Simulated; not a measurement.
# Electron masses and the choice of a transistor channel

Plane-wave DFT, PBE, scalar-relativistic PAW potentials, cutoff 420 eV, no spin-orbit coupling; no spin polarisation. Relaxed crystals whose conduction band edge is a single valley at Γ; masses by central differences along the Cartesian axes of the standard setting.

| crystal | gap (eV) | gap kind | m_x | m_y | m_z (mₑ) |
| --- | --- | --- | --- | --- | --- |
| TiO₂ (P4_2/mnm) | 1.86 | direct | 1.16 | 1.16 | 0.577 |
| InGaO₃ (P6_3/mmc) | 1.34 | indirect | 0.19 | 0.19 | 0.16 |
| Rb₂S (Fm-3m) | 1.96 | indirect | 0.343 | 0.343 | 0.343 |
| AlN (P6_3mc) | 4.03 | direct | 0.296 | 0.296 | 0.282 |
| Ga₂O₃ (C2/m) | 2.01 | indirect | 0.22 | 0.231 | 0.211 |

**Question.** Take a film 5 nm thick, normal along z, current along x, at 300 K. Work out the injection velocity, the density-of-states capacitance and the confinement shift.

**Answer.** For a non-degenerate gas v_T = √(2k_BT/πm_x) = 5.38×10⁶ cm/s ÷ √(m_x/mₑ); one valley with both spins has C_Q = e²√(m_x m_y)/πħ² = 66.9 μF/cm² × √(m_x m_y)/mₑ; hard walls lift the first subband by ħ²π²/(2m_z t²) = 376 meV nm² ÷ (t² m_z/mₑ).
```tsv
crystal	v_T (10⁷ cm/s)	C_Q (μF/cm²)	shift (meV)
TiO₂ (P4_2/mnm)	0.50	77.6	26
InGaO₃ (P6_3/mmc)	1.23	12.7	94
Rb₂S (Fm-3m)	0.92	22.9	44
AlN (P6_3mc)	0.99	19.8	53
Ga₂O₃ (C2/m)	1.15	15.1	71
```

**Question.** With a gate oxide of 1 nm equivalent thickness (3.45 μF/cm²), which gives the most current per gate overdrive in the ballistic limit?

**Answer.** The gate capacitance is the series value C_G = 1/(1/C_ox + 1/C_Q), and the current goes as C_G v_T: InGaO₃ (P6_3/mmc) 1.00, Ga₂O₃ (C2/m) 0.96, AlN (P6_3mc) 0.87, Rb₂S (Fm-3m) 0.82, TiO₂ (P4_2/mnm) 0.49 (relative). For an isotropic mass C_G v_T peaks where C_Q = C_ox, at about 0.05 mₑ. This measure doesn't part those within 10 % of the top value: InGaO₃ (P6_3/mmc), Ga₂O₃ (C2/m). C_Q is the degenerate value and v_T the non-degenerate one; at high drain bias only forward-going states fill, which halves C_Q, while degeneracy raises the velocity, so values within about 10 % of each other aren't ranked. Scattering and the charge centroid are left out, and so are side valleys, which confinement lifts less and can make the lowest. Members with gaps over 3 eV here are hard to dope and contact. Compounds of alkali metals are ruled out in practice, since their ions drift in the gate field. In oxides whose conduction band is of d states, electrons tend to self-trap as polarons, and the band mass says little. Semilocal functionals give gaps too small and so, as a rule, masses too light.

Cost: about 14 core-minutes for the runs cited, on Arm Neoverse V2, Intel Xeon Platinum 8488C (Sapphire Rapids) (shared hosts).